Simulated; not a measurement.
# Bands of GeAs

```xyz
2
Lattice="-1.8575 1.8575 2.9160 1.8575 -1.8575 2.9160 1.8575 1.8575 -2.9160" Properties=species:S:1:pos:R:3 pbc="T T T"
Ge    0.0000    0.0000    0.0000
As    0.0000    0.0000    2.4144
```

Atom numbers follow the list: Ge1, As2.

The geometry is COD entry 1528444, unchecked; take it as a test cell.

Level of theory: DFT, r2SCAN, all-electron LAPW, scalar-relativistic.

Numerical set-up: a Γ-centred 13×13×15 k mesh, Fermi–Dirac smearing of 0.05 eV, basis error target 1 meV/atom, no spin polarisation; this mesh doesn't keep the crystal's whole symmetry, which leaves small spurious terms.

Points in fractions of the reciprocal vectors of this cell: Γ (0, 0, 0), X (0, 0, 0.5), P (0.25, 0.25, 0.25), N (0, 0.5, 0), M (0.5, 0.5, -0.5), S (0.351, 0.649, -0.351), S0 (-0.351, 0.351, 0.351). The path joins them by straight lines in the order Γ–X–P–N–Γ–M–S–S0–Γ; legs that retrace an earlier one aren't tabulated. Energies are in eV from the Fermi level.

**Question.** Metal or insulator at this level of theory?

**Answer.** No gap opens: metallic or semimetallic.

**Question.** Tabulate bands 20 to 25, counted from the lowest band of the run, along the path.

**Answer.** 
| k (1/Å) | point | band 20 | band 21 | band 22 | band 23 | band 24 | band 25 |
| --- | --- | --- | --- | --- | --- | --- | --- |
| 0.00 | Γ | -2.39 | -1.13 | -1.12 | -1.09 | 4.17 | 4.55 |
| 0.24 |  | -3.83 | -1.57 | -1.53 | 0.72 | 3.80 | 4.20 |
| 0.48 |  | -5.33 | -2.48 | -2.48 | 1.09 | 3.45 | 3.59 |
| 0.72 |  | -6.38 | -3.71 | -3.34 | -1.37 | 2.70 | 5.59 |
| 0.96 |  | -6.93 | -5.36 | -3.92 | -2.72 | 2.20 | 6.77 |
| 1.20 | X | -6.89 | -6.47 | -4.11 | -3.06 | 2.02 | 7.37 |
| 1.30 |  | -7.00 | -6.44 | -4.21 | -2.87 | 2.20 | 6.85 |
| 1.41 |  | -7.25 | -6.32 | -4.47 | -2.35 | 2.70 | 5.76 |
| 1.52 |  | -7.51 | -6.13 | -4.81 | -1.66 | 3.47 | 4.61 |
| 1.63 |  | -7.71 | -5.87 | -5.19 | -1.00 | 3.66 | 4.42 |
| 1.73 | P | -7.78 | -5.55 | -5.55 | -0.69 | 3.26 | 5.51 |
| 1.90 |  | -8.14 | -5.23 | -4.98 | -0.77 | 2.97 | 5.76 |
| 2.07 |  | -8.74 | -4.38 | -3.78 | -0.93 | 2.46 | 6.24 |
| 2.24 |  | -9.24 | -3.25 | -2.40 | -0.89 | 2.02 | 5.48 |
| 2.41 |  | -9.55 | -2.42 | -1.18 | -0.01 | 1.70 | 3.81 |
| 2.58 | N | -9.66 | -2.26 | -0.39 | 0.92 | 1.67 | 2.77 |
| 2.78 |  | -8.89 | -2.17 | -0.54 | 0.96 | 2.03 | 2.54 |
| 2.98 |  | -7.34 | -1.93 | -0.81 | 0.96 | 2.58 | 2.87 |
| 3.18 |  | -5.53 | -1.58 | -1.00 | 0.64 | 3.08 | 3.81 |
| 3.38 |  | -3.67 | -1.25 | -1.10 | -0.17 | 3.80 | 4.41 |
| 3.58 | Γ | -2.39 | -1.13 | -1.12 | -1.09 | 4.17 | 4.55 |
| 3.80 |  | -3.52 | -1.44 | -1.44 | -0.20 | 3.25 | 5.04 |
| 4.01 |  | -5.04 | -2.10 | -2.10 | -0.80 | 3.87 | 5.00 |
| 4.23 |  | -6.53 | -2.74 | -2.74 | -2.26 | 4.23 | 6.13 |
| 4.44 |  | -7.91 | -3.24 | -3.17 | -3.17 | 3.75 | 8.43 |
| 4.66 | M | -8.60 | -3.55 | -3.32 | -3.32 | 3.59 | 8.85 |
| 4.76 |  | -8.62 | -4.18 | -3.27 | -2.69 | 3.76 | 8.51 |
| 4.86 |  | -8.68 | -4.84 | -3.15 | -2.01 | 4.27 | 7.72 |
| 4.96 |  | -8.82 | -5.35 | -2.95 | -1.40 | 5.08 | 6.78 |
| 5.06 |  | -9.05 | -5.64 | -2.67 | -0.84 | 5.83 | 6.03 |
| 5.16 | S | -9.31 | -5.68 | -2.31 | -0.30 | 4.90 | 6.07 |
| 5.42 |  | -9.46 | -4.75 | -1.57 | 0.62 | 3.44 | 4.30 |
| 5.67 |  | -9.63 | -2.80 | -0.62 | 1.40 | 1.98 | 2.25 |
| 5.93 |  | -9.63 | -2.80 | -0.62 | 1.40 | 1.98 | 2.25 |
| 6.18 |  | -9.46 | -4.75 | -1.57 | 0.62 | 3.44 | 4.30 |
| 6.44 | S0 | -9.31 | -5.68 | -2.31 | -0.30 | 4.90 | 6.07 |
| 6.68 |  | -9.14 | -5.10 | -1.20 | 1.01 | 2.97 | 4.48 |
| 6.92 |  | -7.88 | -3.98 | -0.05 | 1.76 | 2.45 | 3.00 |
| 7.15 |  | -6.09 | -2.66 | -0.30 | 1.64 | 2.61 | 3.69 |
| 7.39 |  | -4.02 | -1.55 | -0.90 | 0.23 | 4.03 | 4.11 |
| 7.63 | Γ | -2.39 | -1.13 | -1.12 | -1.09 | 4.17 | 4.55 |

Cost: the run behind this (2 atoms in its input) took 5.4 min of wall time on one thread (processor not recorded). The program was a development build.
